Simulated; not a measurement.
**MgIn₂O₄ in 2 structures**

2 cells of MgIn₂O₄ were relaxed with r2SCAN. (Simulation; spin polarisation is off.)

- database Imma (14 atoms): the symmetry is Imma (No. 74, orthorhombic); a = 6.240 Å, b = 6.359 Å, c = 8.845 Å in the conventional setting, 12.53 Å³ an atom. Mg is surrounded by 6 O at 2.11–2.12 Å; In is surrounded by 4 O at 2.07–2.08 Å; In is surrounded by 6 O at 2.15–2.17 Å; O is surrounded by 2 In at 2.07–2.15 Å and 2 Mg at 2.12 Å; O is surrounded by 3 In at 2.08–2.17 Å and 1 Mg at 2.11 Å.
- database Fd-3m (14 atoms): space group Fd-3m (No. 227), cubic; conventional cell a = 8.944 Å, 12.78 Å³ an atom. Mg is surrounded by 4 O at 2.03 Å; In is surrounded by 6 O at 2.18 Å; O is surrounded by 1 Mg at 2.03 Å and 3 In at 2.18 Å.

Energies are counted from the lowest cell, each relaxed with the functional named (k spacing about 0.3 1/Å); gaps are on the r2SCAN cells (d direct, i indirect).
```tsv
structure	space group	volume (Å³/atom)	E, r2SCAN (meV/atom)	E, PBE (meV/atom)	gap, PBE (eV)	gap, r2SCAN (eV)	gap, HSE06 (eV)	gap, PBE0 (eV)
database Imma (14 atoms)	Imma	12.53	0	0	1.49 d (Γ)	2.01 d (Γ)	2.97 d (Γ)	3.67 d (Γ)
database Fd-3m (14 atoms)	Fd-3m	12.78	6	7	2.04 d (Γ)	2.60 d (Γ)	3.54 d (Γ)	4.25 d (Γ)
```

Among these cells the lowest with r2SCAN is database Imma (14 atoms), 6 meV an atom below the next, database Fd-3m (14 atoms). Other structures, not computed here, could lie lower. PBE agrees on the lowest cell.

Against database Imma (14 atoms) (HSE06 gap 2.97 eV): database Fd-3m (14 atoms) +0.57 eV at +1.9 % volume.

The runs are scalar-relativistic, without spin-orbit coupling.

The meshes of the hybrids are coarse, so their gaps aren't converged to the digits shown.

Wall time of the runs with 14 atoms in the input: r2SCAN single point (2 runs), 5.9 to 8.3 s each; PBE band structure (2 runs), 6.6 to 20 s each; PBE relaxation (2 runs), 10 to 18 s each; r2SCAN relaxation (2 runs), 13 to 42 s each; PBE0 single point (2 runs), 74 to 98 s each; HSE06 single point (2 runs), 74 s to 2 min each. They ran on one NVIDIA H100 GPU, with 2 threads of AMD EPYC 7R13 (Zen 3). The times give a sense of scale, and aren't a controlled comparison. The hosts were shared, so the times are rough. The program was a development build.
